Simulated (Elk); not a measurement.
A run of Elk 11.2.3 (patched build) is set up as follows.

File run.py:

```python
from ase.io import read
from dftd3.ase import DFTD3
from dftd4.ase import DFTD4
from ase.calculators.elk import ELK, ElkProfile

atoms = read("BiSe.xyz", format="extxyz")
params = {
    'tasks': [[0]],
    'xctype': [100, 117, 130],
    'ngridk': [6, 6, 6],
    'rgkmax': 10.0,
    'gmaxvr': 20.0,
    'lmaxapw': 10,
    'lmaxo': 8,
    'nrmtscf': 1.5,
    'nxlo': 2,
    'lorbcnd': True,
    'nempty': 8,
    'epspot': 1e-06,
    'epsengy': 1e-05,
    'maxscl': 120,
    'stype': 3,
    'swidth': 0.001837466,
    'tforce': True,
}
atoms.calc = ELK(profile=ElkProfile(command="elk", sppath="./"), directory=".", **params)
print("forces (eV/A)")
print(atoms.get_forces().round(5))
print("energy (eV)", atoms.get_potential_energy())
for name, calc in [('D3', DFTD3(method='rpbe', damping='d3zero')), ('D3(BJ)', DFTD3(method='rpbe', damping='d3bj')), ('D4', DFTD4(method='rpbe'))]:
    copy = atoms.copy()
    copy.calc = calc
    print("dispersion", name, "energy (eV)", copy.get_potential_energy())
print("Fermi level (eV)", atoms.calc.get_fermi_level())
```

Potentials or basis: APW+lo converged.

Command:

```bash
$ OMP_NUM_THREADS=2 python run.py
```

Task: Estimate the bulk modulus.

Result: 55 GPa (rough).

Task: Estimate the equilibrium volume.

Result: 29.18 Å³/atom (rough: see the caveat).

Energy against volume, from the lowest point:
| volume (Å³/atom) | energy (meV/atom) |
| --- | --- |
| 25.253 | 114.85 |
| 25.791 | 81.43 |
| 26.328 | 54.47 |
| 26.865 | 33.48 |
| 27.403 | 17.70 |
| 27.940 | 6.69 |
| 28.477 | 0.00 |

Caveat: the minimum lies near or beyond the end of the volumes run.

The RPBE+D3 equation of state behind this (2 atoms in its input) took 3 min on 2 threads of Arm Neoverse V2. The host was shared with other jobs, which can slow a run.
